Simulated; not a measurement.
# A run on Hf2Si that went wrong

The input below was meant for crystalline Hf2Si, with PBEsol, plane waves and PAW.

```yaml
crystal:
  lattice:
    - [-3.275352224, 3.275352224, 2.582823393]
    - [3.275352224, -3.275352224, 2.582823393]
    - [3.275352224, 3.275352224, -2.582823393]
  atoms:
    - { symbol: Hf, position: [0.84351362, 0.65648638, 0.5] }
    - { symbol: Hf, position: [0.34351362, 0.84351362, 0.18702724] }
    - { symbol: Hf, position: [0.15648638, 0.34351362, 0.5] }
    - { symbol: Hf, position: [0.65648638, 0.15648638, 0.81297276] }
    - { symbol: Si, position: [0.75, 0.75, 0.0] }
    - { symbol: Si, position: [0.25, 0.25, 0.0] }
basis:
  ecutwfc: 420
kpoints:
  mp_grid: { grid: [10, 10, 10] }
hamiltonian:
  xc: pbesol
scf:
  occupations: { method: fixed }
output:
  forces: true
  stress: true
  eigenvalues: true
```

Command:

```bash
dft run input.yaml --threads 1 --pin off --max-ram 2560MiB --backend cpu --events-out ev --progress --plain --runs-dir out
```

Output, shortened (HF is the Harris–Foulkes energy, dr2 the density residual in eV):

```text
Pseudopotential: Hf, paw, valence charge 26, recommended cutoff 420 eV (normal)
Pseudopotential: Si, paw, valence charge 4, recommended cutoff 420 eV (normal)
Crystal: 6 atoms, lattice volume = 110.833 Å³
Basis set: ecut = 420 eV, 2153 PW (Γ), exchange–correlation on 72×72×72 points (8 copies of the dense FFT grid, shifted against one another)
Bands: 68, of which v1, the nominal top of the filled ones, is band 56 counted from 1 (55 counted from 0)
Symmetry: 16 space group operations
Space group: I4/mcm (ITA 140), of the structure as read, at distance tolerance 4.8e-5 Å
k-points: 102 of 1000
PAW frozen core: Hf, regenerated for the run's functional, and the local potential with it (the file was generated under x = pbe(κ = 0.804, μ = 0.2195), c = pbe(β = 0.0667))
PAW frozen core: Si, regenerated for the run's functional, and the local potential with it (the file was generated under x = pbe(κ = 0.804, μ = 0.2195), c = pbe(β = 0.0667))
Initial density: superposition of atomic densities, corrected by the library's trained network
SCF iter   1: HF=-63639.806647 eV  Δρ=3.98e-3  dr2=1.74e-2
SCF iter   2: HF=-63639.804140 eV  Δρ=2.15e-3  dr2=4.31e-3
SCF iter   3: HF=-63639.803768 eV  Δρ=5.32e-4  dr2=2.36e-4
SCF iter   4: HF=-63639.803554 eV  Δρ=2.70e-4  dr2=8.01e-5
SCF iter   5: HF=-63639.803526 eV  Δρ=6.31e-5  dr2=4.70e-6
SCF iter   6: HF=-63639.803525 eV  Δρ=1.50e-5  dr2=2.08e-7
SCF iter   7: F=-63639.803525 eV  HF=-63639.803525 eV  Δρ=1.28e-6  dr2=1.52e-9
WARN: a fill by count may have filled part of one level: at k-index 97 the highest filled band, 18.777976 eV, and the lowest empty band, 18.777976 eV, stand 5.329e-14 eV apart, within the solve's uncertainty, 3.162e-4 eV. If they are one level, whatever splits it, however little, can move the result …
SCF 1 converged in 7 iterations: F = -63639.803525 eV  dr2 = 1.52e-9
SCF converged after 7 iterations
Free energy (F): -63639.803525 eV
E sigma→0 (E₀):  -63639.803525 eV
Fermi energy:    18.777976 eV
--- Forces (eV/Å), atoms counted from 1 ---
  atom   1  Hf    -0.01402959     0.01402959     0.00000000
  atom   2  Hf     0.01402959     0.01402959    -0.00000000
  atom   3  Hf     0.01402959    -0.01402959     0.00000000
  atom   4  Hf    -0.01402959    -0.01402959    -0.00000000
  atom   5  Si     0.00000000     0.00000000     0.00000000
  atom   6  Si     0.00000000     0.00000000     0.00000000
--- Stress (GPa, compression-positive) ---
       -2.053769       0.000000      -0.000000
        0.000000      -2.053769      -0.000000
       -0.000000      -0.000000      -3.031909
  P = ⅓ Tr σ = -2.3798 GPa (-23.798 kbar)
```

**Question.** The run converged, but its numbers aren't those of the intended crystal and state. Why?

**Answer.** The fault is fixed occupations on a metal. Bands cross the Fermi level, so no fixed count of filled bands holds at every k-point. The cure is a smearing.

Mended input, as a difference:

```diff
 scf:
-  occupations: { method: fixed }
+  occupations: { method: gaussian, width: 0.1 }
```

Result of the mended run: a pressure of -2.40 GPa, a largest force of 0.044 eV/Å. The faulty run's energy lay 8.24 meV per atom higher. The faulty run also carried warnings: band overlap at count; metallic iterate.

Time of the mended run: 80 s on 1 thread of Intel(R) Xeon(R) Processor @ 2.50GHz (Skylake/Cascade Lake), with other jobs on the host, peak memory 0.77 GiB.